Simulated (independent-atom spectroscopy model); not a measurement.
# SrAl₄: microprobe k-ratios

Material: SrAl₄, density 2.875 g/cm³ (from a cell in the Crystallography Open Database). Simulated microprobe data: single-scattering Monte Carlo (8000 tracks, Dirac elastic cross sections, Joy-Luo stopping), k-ratios against notional pure-element standards, absorption on the way out, no fluorescence or Coster-Kronig feeding. H to Be give no line.

Input settings:

```yaml
task: "epma"
elements: ["Sr", "Al"]
counts: [1, 4]
density: 2.875   # g/cm^3
beam_energy: 10.0   # keV
take_off_angle: 52.5   # deg
```

Beam 10 keV at normal incidence, take-off angle 52.5°.

| line | mass share (%) | k-ratio | k / mass fraction | escaping fraction | mean depth (nm) |
| --- | --- | --- | --- | --- | --- |
| Sr Lα | 44.8 | 0.353 | 0.79 | 0.81 | 300 |
| Al Kα | 55.2 | 0.574 | 1.04 | 0.91 | 310 |

Run: 0.33 s of CPU time on 1 thread of Intel(R) Xeon(R) Processor @ 2.60GHz (shared host), peak memory 0.87 GiB. The time includes the standards where they had not yet been cached.
